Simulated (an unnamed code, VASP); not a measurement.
## CuSi53C54 (Cu_Si) in two plane-wave programs

One calculation is typed for both programs; each brings its own data sets. How far apart do they land? The structure shown is the start of the unnamed-code relaxation below; VASP solves that cell, so the two are compared at the walk's first step.

Main program and level: unnamed code; plane waves, with VASP 6.6.1 beside it; r2SCAN.

## Step 1: Starting point

The cell holds 108 atoms: 53 Si, 54 C and 1 Cu. Its edges and angles: a = 9.236 Å, b = 9.236 Å, c = 15.108 Å, α = 90.0°, β = 90.0°, γ = 120.0°. It derives from SiC (SiC (P6_3mc)). Nearest the centre at fractional (0.667, 0.667, 0.500): Cu108 at 0.05 Å, C88 at 1.86 Å, C82 at 1.88 Å, C103 at 1.91 Å, C106 at 1.93 Å, Si41 at 3.03 Å, Si5 at 3.04 Å, Si29 at 3.06 Å. The cell carries charge +1.

## Step 2: unnamed code: relaxation, r2SCAN

The unnamed code runs on its PAW soft_1 files.

The two programs are compared at the cell with which this relaxation starts, whose forces are those of its first step.

File input.yaml:

```yaml
crystal:
  lattice:
    - [3.07866498, 0.0, 0.0]
    - [-1.53933249, 2.66620208, 0.0]
    - [0.0, 0.0, 15.1078644]
  atoms:
    - { symbol: Si, position: [0.33333333, 0.66666667, 0.8329854] }
    - { symbol: Si, position: [0.66666667, 0.33333333, 0.3329854] }
    - { symbol: Si, position: [0.66666667, 0.33333333, 0.66650102] }
    - { symbol: Si, position: [0.33333333, 0.66666667, 0.16650102] }
    - { symbol: Si, position: [0.0, 0.0, 0.49972248] }
    - { symbol: Si, position: [0.0, 0.0, 0.99972248] }
    - { symbol: C, position: [0.0, 0.0, 0.87436694] }
    - { symbol: C, position: [0.0, 0.0, 0.37436694] }
    - { symbol: C, position: [0.33333333, 0.66666667, 0.70799668] }
    - { symbol: C, position: [0.66666667, 0.33333333, 0.20799668] }
    - { symbol: C, position: [0.66666667, 0.33333333, 0.54152848] }
    - { symbol: C, position: [0.33333333, 0.66666667, 0.04152848] }
  supercell: [3, 3, 1]
  defects: [{ substitution: { at: 100, symbol: Cu } }]
total_charge: 1
basis:
  ecutwfc: 500
  xc_grid: 2
hamiltonian:
  xc: r2scan
  pseudopotentials: { kind: paw, paw: { folder: soft_1 } }
kpoints:
  mp_grid: { grid: [1, 1, 1], shift: [0.25, 0.25, 0.25] }
scf:
  occupations: { method: fixed }
  max_iter: 60
output:
  forces: true
  charged_corrections:
    epsilon: [7.09, 7.09, 7.35]
    static_epsilon: [10.43, 10.43, 10.95]
relax:
  f_tol: 0.02
  max_steps: 80
  random_displacement: { amplitude: 0.05, seed: 5334 }
checkpoint:
  write: "../qp1.relax.run"
  compress: false
  write_wavefunctions: true
  write_every: 100000
```

Started as:

```console
$ dft run input.yaml --threads 4 --pin off --max-ram 15073MiB --backend cpu --events-out ev --progress --plain --runs-dir out
```

Numbers of over 12 decimals in the logs are rounded to 6 here.

The program printed:

```text
Engine: dft, aarch64-unknown-linux-gnu
Pseudopotentials: kind: paw
Pseudopotential: Si, paw, valence charge 4, recommended cutoff 500 eV (meta_gga), soft_1/Si.paw
Pseudopotential: C, paw, valence charge 4, recommended cutoff 500 eV (meta_gga), soft_1/C.paw
Pseudopotential: Cu, paw, valence charge 19, recommended cutoff 500 eV (meta_gga), soft_1/Cu.paw
Functional definition: r2SCAN
  parameter k0 = 0.174
  parameter k1 = 0.065
  parameter a1 = 4.9479
  exchange = r2scan_x(k0 = k0, k1 = k1, a1 = a1)
  correlation = r2scan_c
Crystal: 108 atoms, lattice volume = 1116.095 Å³
Basis set: ecut = 500 eV, 28399 PW (Γ), exchange–correlation on 144×144×240 points (8 copies of the dense FFT grid, shifted against one another)
Bands: 331, of which v1, the nominal top of the filled ones, is band 223 counted from 1 (222 counted from 0)
Symmetry: 1 space group operations
k-points: 1
Non-local potential: Si, projectors of the file, l = 0: 2, l = 1: 2, l = 2: 1
Non-local potential: C, projectors of the file, l = 0: 2, l = 1: 2, l = 2: 1
Non-local potential: Cu, projectors of the file, l = 0: 3, l = 1: 2, l = 2: 3, l = 3: 1
PAW form: soft (Blöchl's): semilocal exchange-correlation on the pseudo side does not see the compensation charge
PAW frozen core: Si, regenerated for the run's functional (the file was generated under x = pbe(κ = 0.804, μ = 0.219515), c = pbe(β = 0.066725))
PAW frozen core: C, regenerated for the run's functional (the file was generated under x = pbe(κ = 0.804, μ = 0.219515), c = pbe(β = 0.066725))
PAW frozen core: Cu, regenerated for the run's functional (the file was generated under x = pbe(κ = 0.804, μ = 0.219515), c = pbe(β = 0.066725))
PAW one-centre angular grid: Si, 302 points (default); XC on 160 Gauss nodes
PAW one-centre angular grid: C, 302 points (default); XC on 219 of its mesh's 2255 points in the sphere
PAW one-centre angular grid: Cu, 590 points (default); XC on 160 Gauss nodes
Initial density: superposition of atomic densities (chi_scale 0.1, normalization cell, long waves kept (reshape's long-wave potential 0.15 eV rms))
Initial wavefunctions: pseudopotential atomic-orbital guess
Functional: x = r2scan, c = r2scan; τ floored in thin density (d = 2e-4 eV/Å³)
SCF iter   1: F=—  HF=-54187.367230 eV  |F-HF|=—  |Δ(HF+E_count)|=         —  Δρ=1.41e-1  dr2=2.63e2  dr2_τ=2.76e1  ethr=3.10e-3  ⟨swp⟩=4.0  Hψ=1123  notcnv=0  defer=106
preconditioner: auto → Resta (q_TF=auto, 2.342 Å⁻¹)  ε∞=4.0  [insulator: Δε(μ)=0.158 eV  Ē_g=13.503 eV  n_scr=244 (ndim 8)  ℏωp=23.3 eV  f_vac=0.000  ε∞_Penn≈4.0]
SCF iter   2: F=—  HF=-54135.222658 eV  |F-HF|=—  |Δ(HF+E_count)|=    5.21e1  Δρ=8.02e-2  dr2=8.00e1  dr2_τ=3.53e0  ethr=3.10e-3  ⟨swp⟩=4.0  Hψ=738  notcnv=0  defer=106
SCF iter   3: F=—  HF=-54158.036549 eV  |F-HF|=—  |Δ(HF+E_count)|=    2.28e1  Δρ=2.75e-1  dr2=9.04e2  dr2_τ=3.69e0  ethr=3.10e-3  ⟨swp⟩=4.0  Hψ=796  notcnv=0  defer=106  recentre
SCF iter   4: F=—  HF=-54132.430484 eV  |F-HF|=—  |Δ(HF+E_count)|=    2.56e1  Δρ=5.79e-2  dr2=2.78e1  dr2_τ=4.71e-1  ethr=3.10e-3  ⟨swp⟩=4.0  Hψ=795  notcnv=0  defer=106
SCF iter   5: F=—  HF=-54129.521102 eV  |F-HF|=—  |Δ(HF+E_count)|=    2.91e0  Δρ=3.70e-2  dr2=1.35e1  dr2_τ=7.69e-2  ethr=3.10e-3  ⟨swp⟩=2.0  Hψ=564  notcnv=0  defer=106
SCF iter   6: F=—  HF=-54129.372261 eV  |F-HF|=—  |Δ(HF+E_count)|=   1.49e-1  Δρ=2.82e-2  dr2=7.20e0  dr2_τ=7.21e-2  ethr=3.02e-3  ⟨swp⟩=2.0  Hψ=341  notcnv=0  defer=105
SCF iter   7: F=—  HF=-54128.418578 eV  |F-HF|=—  |Δ(HF+E_count)|=   9.54e-1  Δρ=6.87e-3  dr2=6.20e-1  dr2_τ=1.42e-2  ethr=1.61e-3  ⟨swp⟩=3.0  Hψ=456  notcnv=0  defer=106
SCF iter   8: F=—  HF=-54128.380422 eV  |F-HF|=—  |Δ(HF+E_count)|=   3.82e-2  Δρ=4.76e-3  dr2=2.83e-1  dr2_τ=4.98e-3  ethr=1.39e-4  ⟨swp⟩=2.0  Hψ=342  notcnv=0  defer=106
SCF iter   9: F=—  HF=-54128.352327 eV  |F-HF|=—  |Δ(HF+E_count)|=   2.81e-2  Δρ=1.03e-3  dr2=1.75e-2  dr2_τ=8.67e-4  ethr=6.34e-5  ⟨swp⟩=3.0  Hψ=357  notcnv=0  defer=106
SCF iter  10: F=—  HF=-54128.353302 eV  |F-HF|=—  |Δ(HF+E_count)|=   9.76e-4  Δρ=1.17e-3  dr2=1.58e-2  dr2_τ=3.36e-4  ethr=3.92e-6  ⟨swp⟩=3.0  Hψ=456  notcnv=0  defer=106
SCF iter  11: F=—  HF=-54128.352052 eV  |F-HF|=—  |Δ(HF+E_count)|=   1.25e-3  Δρ=3.24e-4  dr2=1.04e-3  dr2_τ=3.50e-5  ethr=3.55e-6  ⟨swp⟩=2.0  Hψ=340  notcnv=0  defer=106
SCF iter  12: F=—  HF=-54128.351549 eV  |F-HF|=—  |Δ(HF+E_count)|=   5.03e-4  Δρ=1.54e-4  dr2=4.74e-4  dr2_τ=2.36e-5  ethr=2.34e-7  ⟨swp⟩=2.0  Hψ=554  notcnv=0  defer=102
SCF iter  13: F=—  HF=-54128.351501 eV  |F-HF|=—  |Δ(HF+E_count)|=   4.76e-5  Δρ=4.80e-5  dr2=2.00e-5  dr2_τ=6.61e-7  ethr=1.06e-7  ⟨swp⟩=3.0  Hψ=358  notcnv=0  defer=102
SCF iter  14: F=—  HF=-54128.351506 eV  |F-HF|=—  |Δ(HF+E_count)|=   4.68e-6  Δρ=5.34e-5  dr2=2.94e-5  dr2_τ=2.43e-7  ethr=2.24e-9  ⟨swp⟩=5.0  Hψ=941  notcnv=0
[...]
- { symbol: Si, position: [0.221884, 0.111851, 0.665551] }
    - { symbol: Si, position: [0.110429, 0.222084, 0.165694] }
    - { symbol: Si, position: [0.00204325, 0.00446156, 0.499041] }
    - { symbol: Si, position: [0.000158832, -6.860971610893816e-5, 0.999510] }
    - { symbol: C, position: [0.000775617, -3.846884038026092e-5, 0.874297] }
    - { symbol: C, position: [-0.000372032, 0.00168023, 0.373902] }
    - { symbol: C, position: [0.111302, 0.222756, 0.707683] }
    - { symbol: C, position: [0.221193, 0.110932, 0.207334] }
    - { symbol: C, position: [0.221670, 0.111792, 0.541007] }
    - { symbol: C, position: [0.110889, 0.222150, 0.041105] }
    - { symbol: Si, position: [0.110984, 0.555424, 0.832681] }
    - { symbol: Si, position: [0.220320, 0.443984, 0.331906] }
    - { symbol: Si, position: [0.221185, 0.444846, 0.666089] }
    - { symbol: Si, position: [0.110304, 0.555333, 0.165707] }
    - { symbol: Si, position: [-0.00146803, 0.335261, 0.499021] }
    - { symbol: Si, position: [-1.5185925286292923e-5, 0.333086, 0.999187] }
    - { symbol: C, position: [0.000405366, 0.333110, 0.873944] }
    - { symbol: C, position: [-0.00161122, 0.334239, 0.373912] }
    - { symbol: C, position: [0.110513, 0.555911, 0.707545] }
    - { symbol: C, position: [0.221091, 0.444404, 0.207473] }
    - { symbol: C, position: [0.220251, 0.444151, 0.541138] }
    - { symbol: C, position: [0.110771, 0.555357, 0.041083] }
    - { symbol: Si, position: [0.111684, 0.889023, 0.833172] }
    - { symbol: Si, position: [0.221491, 0.778319, 0.332227] }
    - { symbol: Si, position: [0.221970, 0.778083, 0.666387] }
    - { symbol: Si, position: [0.111202, 0.888960, 0.166071] }
    - { symbol: Si, position: [-0.00214152, 0.667286, 0.498274] }
    - { symbol: Si, position: [-0.000213168, 0.666153, 0.999271] }
    - { symbol: C, position: [0.000173479, 0.666412, 0.873977] }
    - { symbol: C, position: [-0.000563367, 0.667254, 0.373801] }
    - { symbol: C, position: [0.112767, 0.890423, 0.708237] }
    - { symbol: C, position: [0.221414, 0.777609, 0.207704] }
    - { symbol: C, position: [0.222400, 0.779290, 0.541465] }
    - { symbol: C, position: [0.110592, 0.888439, 0.041290] }
    - { symbol: Si, position: [0.444858, 0.222644, 0.833009] }
    - { symbol: Si, position: [0.554115, 0.110518, 0.332032] }
    - { symbol: Si, position: [0.555902, 0.112019, 0.666133] }
    - { symbol: Si, position: [0.443319, 0.221022, 0.165792] }
    - { symbol: Si, position: [0.332137, 0.0011209, 0.498704] }
    - { symbol: Si, position: [0.333692, -0.000269207, 0.999771] }
    - { symbol: C, position: [0.334195, -8.659754507534578e-5, 0.874471] }
    - { symbol: C, position: [0.332125, 0.000371442, 0.373752] }
    - { symbol: C, position: [0.443986, 0.222095, 0.707410] }
    - { symbol: C, position: [0.554722, 0.110789, 0.207552] }
    - { symbol: C, position: [0.554106, 0.110747, 0.541283] }
    - { symbol: C, position: [0.444412, 0.222149, 0.041205] }
    - { symbol: Si, position: [0.444304, 0.555362, 0.833162] }
    - { symbol: Si, position: [0.551282, 0.440004, 0.332828] }
[...]
- { symbol: Si, position: [0.776912, 0.555109, 0.166157] }
    - { symbol: Si, position: [0.665706, 0.334091, 0.497748] }
    - { symbol: Si, position: [0.666760, 0.333205, 0.999264] }
[...]
- { symbol: C, position: [0.886975, 0.446042, 0.540877] }
    - { symbol: C, position: [0.777461, 0.555470, 0.041259] }
    - { symbol: Si, position: [0.778564, 0.889496, 0.833358] }
    - { symbol: Si, position: [0.891086, 0.780161, 0.333750] }
    - { symbol: Si, position: [0.889427, 0.780398, 0.666563] }
    - { symbol: Si, position: [0.777394, 0.889198, 0.166314] }
    - { symbol: Cu, position: [0.671874, 0.662357, 0.503169] }
    - { symbol: Si, position: [0.666581, 0.666424, 0.999543] }
    - { symbol: C, position: [0.666986, 0.666656, 0.874050] }
    - { symbol: C, position: [0.664599, 0.663737, 0.369319] }
    - { symbol: C, position: [0.778758, 0.890796, 0.708233] }
    - { symbol: C, position: [0.887271, 0.777462, 0.207932] }
    - { symbol: C, position: [0.902479, 0.792153, 0.542180] }
    - { symbol: C, position: [0.777617, 0.888752, 0.041380] }
```

Run time: 4.6 min. Hardware: 4 threads of Arm Neoverse V2, shared host; peak memory 3.1 GiB.

In the SCF lines HF is the Harris–Foulkes energy and dr2 the Hartree energy of the density residual, in eV; the loop may stop once dr2 is under the threshold and the program's other checks hold. Hψ counts applications of the Hamiltonian.

## Step 3: VASP: single point, r2SCAN, start cell

The same cell, functional and mesh now go to VASP, with its own data sets.

Lines of VASP's logs that name or quote its potential files are left out.

File INCAR:

```
SYSTEM = CuSi53C54
PREC = Accurate
ENCUT = 580
EDIFF = 1E-06
NELM = 120
ISMEAR = 0
SIGMA = 0.01
LREAL = Auto
ALGO = Normal
METAGGA = R2SCAN
LASPH = .TRUE.
NELECT = 438
NBANDS = 296
LORBIT = 11
LWAVE = .FALSE.
LCHARG = .FALSE.
ISIF = 2
ISYM = 0
GGA_COMPAT = .FALSE.
EFERMI = MIDGAP
LMIXTAU = .TRUE.
NCORE = 2
```

File POSCAR:

```
CuSi53C54
1.0
    9.2359949282      0.0000000000      0.0000000000
   -4.6179974641      7.9986062370      0.0000000000
    0.0000000000      0.0000000000     15.1078644027
Si C Cu
53 54 1
Direct
    0.1057771743      0.2218986593      0.8339475828
    0.2180284856      0.1124448402      0.3342600824
[... 2 atom lines left out ...]
    0.9979912812      0.9941982392      0.4986176603
[... 2 atom lines left out ...]
    0.2251834957      0.4505627472      0.3336612552
    0.2199577728      0.4390194861      0.6648796767
[... 7 atom lines left out ...]
    0.0008768710      0.6617722942      0.5000522773
[... 5 atom lines left out ...]
    0.3271838833      0.9977584845      0.4994161186
[... 2 atom lines left out ...]
    0.5517456321      0.4382501021      0.3328964879
    0.5512947925      0.4456253870      0.6651719748
[... 1 atom line left out ...]
    0.3334077870      0.3381720415      0.4981943046
[... 2 atom lines left out ...]
    0.5528558512      0.7809475570      0.3341149262
    0.5515072448      0.7766615603      0.6689609286
[... 1 atom line left out ...]
    0.3374495360      0.6727929642      0.4995865596
[... 2 atom lines left out ...]
    0.8925433080      0.1099847866      0.3349726914
    0.8920039281      0.1165870618      0.6649215092
[... 1 atom line left out ...]
    0.6644771218      0.9939385690      0.5003471569
[... 2 atom lines left out ...]
    0.8935446045      0.4442491473      0.3314048145
    0.8932834582      0.4471577790      0.6688335115
[... 1 atom line left out ...]
    0.6626850111      0.3287962830      0.4977009854
[... 2 atom lines left out ...]
    0.8849485070      0.7771340176      0.3305475127
    0.8937894201      0.7831824463      0.6655215941
[... 3 atom lines left out ...]
    0.9992454155      0.9942502483      0.3744467682
[... 2 atom lines left out ...]
    0.2208515031      0.1052383347      0.5409206611
[... 5 atom lines left out ...]
    0.2257045669      0.4470046273      0.5388260566
[... 2 atom lines left out ...]
    0.9978158297      0.6705540742      0.3749578265
    0.1107884293      0.8938563530      0.7090421726
[... 1 atom line left out ...]
    0.2221813172      0.7752374372      0.5385994197
[... 3 atom lines left out ...]
    0.4416631621      0.2181646337      0.7104718254
[... 1 atom line left out ...]
    0.5501834123      0.1096384763      0.5400075605
[... 2 atom lines left out ...]
    0.3384051613      0.3356598538      0.3724365569
    0.4390982632      0.5527953082      0.7097109634
    0.5615689382      0.4477628844      0.2071129921
    0.5613825252      0.4454617335      0.5412252706
[... 2 atom lines left out ...]
    0.3323223600      0.6712638228      0.3753341206
    0.4474793175      0.8937970927      0.7059782055
    0.5590402207      0.7829280270      0.2097879565
    0.5567082780      0.7770174973      0.5383799975
[... 2 atom lines left out ...]
    0.6676059369      0.0028391196      0.3714331060
[... 2 atom lines left out ...]
    0.8939088345      0.1136643026      0.5395564709
[... 2 atom lines left out ...]
    0.6693442766      0.3297813296      0.3744276391
    0.7816346017      0.5544728505      0.7061540742
[... 1 atom line left out ...]
    0.8875746501      0.4485582730      0.5401277628
[... 2 atom lines left out ...]
    0.6638680038      0.6606267196      0.3735247981
    0.7758546654      0.8919311426      0.7099779105
    0.8858880895      0.7808312867      0.2088202486
    0.8945558832      0.7785930218      0.5408734671
[... 1 atom line left out ...]
    0.6635585505      0.6698023182      0.4995622676
```

File KPOINTS:

```
Points of the shifted mesh
1
Reciprocal
 0.2500000000  0.2500000000  0.2500000000 1
```

Potentials, in the order of the species: Si, C and Cu (PBE family, release 64).

Started as:

```console
$ mpirun -np 8 vasp_std
```

The program printed:

```text
[banner, memory and clock lines left out]
running    8 mpi-ranks, on    1 nodes
[...]
|                                                                             |
|               ----> ADVICE to this user running VASP <----                  |
|                                                                             |
|     You enforced a specific xc type in the INCAR file but a different       |
|     [... a line on the potential file left out ...]
|     I HOPE YOU KNOW WHAT YOU ARE DOING!                                     |
|                                                                             |

 LDA part: xc-table for (None), standard interpolation
 POSCAR, INCAR and KPOINTS ok, starting setup
[...]
entering main loop
       N       E                     dE             d eps       ncg     rms          rms(c)
DAV:   1     0.180639568379E+04    0.18064E+04   -0.21423E+05   592   0.153E+03
DAV:   2    -0.921559318028E+03   -0.27280E+04   -0.25162E+04   672   0.300E+02
DAV:   3    -0.120327276685E+04   -0.28171E+03   -0.27157E+03   720   0.942E+01
DAV:   4    -0.121913636491E+04   -0.15864E+02   -0.15755E+02   904   0.272E+01
DAV:   5    -0.121935899631E+04   -0.22263E+00   -0.22188E+00   736   0.287E+00BRMIX: very serious problems
 the old and the new charge density differ
 old charge density:   439.00000 new  438.00000
    0.762E+01
DAV:   6    -0.113536437247E+04    0.83995E+02   -0.55230E+02   904   0.122E+02    0.465E+01
DAV:   7    -0.109498714776E+04    0.40377E+02   -0.26989E+02   904   0.355E+01    0.258E+01
DAV:   8    -0.109267190607E+04    0.23152E+01   -0.38531E+01   968   0.665E+01    0.264E+01
DAV:   9    -0.104659219747E+04    0.46080E+02   -0.72274E+01   896   0.771E+01    0.168E+01
[...]
DAV:  26    -0.104861406725E+04   -0.55551E-05   -0.47755E-05   760   0.196E-02    0.207E-02
DAV:  27    -0.104861407968E+04   -0.12434E-04   -0.13789E-05   800   0.131E-02    0.118E-02
DAV:  28    -0.104861408004E+04   -0.35977E-06   -0.16396E-06   456   0.886E-03
   1 F= -.10486141E+04 E0= -.10486141E+04  d E =-.152076E-49
```

Hardware: 8 MPI ranks of AMD EPYC 7R43 (Zen 3), shared host.

From OUTCAR (step 3):

```text
  FREE ENERGIE OF THE ION-ELECTRON SYSTEM (eV)
  ---------------------------------------------------
  free  energy   TOTEN  =     -1048.6140800391 eV

  energy  without entropy=    -1048.6140800391  energy(sigma->0) =    -1048.61408004
```

The run ends at a pressure of -0.91 GPa, with forces up to 3.3 eV/Å.

## Step 4: Side by side

Known differences besides the potentials themselves: VASP keeps PBE cores, the unnamed code makes them for the functional; fixed occupations in the unnamed code, narrow Gaussian smearing in VASP; the cutoff is 500 eV in the unnamed code and 580 eV in VASP (PREC = Accurate, projectors in real space). Total energies have different zeros and are not compared.

Forces on 8 of the 108 atoms, those with the largest forces and the largest differences (eV/Å; atoms numbered as in POSCAR):

```csv
atom,"unnamed code x, y, z","VASP x, y, z"
Si19,"-0.144, 0.880, 2.238","-0.144, 0.878, 2.224"
Si45,"-1.496, -1.098, -1.259","-1.488, -1.091, -1.251"
Si48,"-2.062, -0.642, 0.067","-2.052, -0.645, 0.069"
C60,"-1.152, -1.489, 1.278","-1.147, -1.485, 1.274"
C62,"1.985, 0.463, 0.932","1.974, 0.457, 0.930"
C82,"-1.786, -2.096, -0.287","-1.759, -2.169, -0.260"
C88,"-2.055, 1.069, 2.154","-2.164, 1.133, 2.196"
C103,"-0.389, 0.313, -1.212","-0.380, 0.312, -1.314"
```

The forces differ by 12 meV/Å r.m.s., which is 1.4 % of the r.m.s. force of 0.896 eV/Å (both taken over all components). The cell carries a charge of +1 e against a uniform background, so its pressure also hangs on how the neutralising background is counted, and in a defect's cell a gap may be the spacing between its levels.

## Step 5: Summary of results

* r.m.s. force difference (single point, r2SCAN, start cell): 1.4 % of the r.m.s. force

The r.m.s. force difference is 1.4 % of the r.m.s. force (single point, r2SCAN, start cell), within the 3 % picked in this series as the mark of a large difference. The data sets hold unlike numbers of valence electrons (446 in the unnamed code and 438 in VASP), so part of the differences may come from the potentials. VASP runs on this material, other cells and data sets included, that failed, so that no pair exists: single point, r2SCAN (timeout). How closely two codes agree says nothing of how well the functional describes the real material.

[Lines on the potential files, build, host, timing and source positions are cut from VASP's logs without a mark.]

[Logs are printed without paths, hosts, clocks, repeated set-up lines and the standing remarks that a program may print on its own settings, such as how far it seeks lower states.]

[Hosts, paths, dates, database ids (printed as entryN), source tags and the programs' standing remarks are cut or masked in the printed files.]

[VASP runs that did not converge can be left out without a line of their own.]
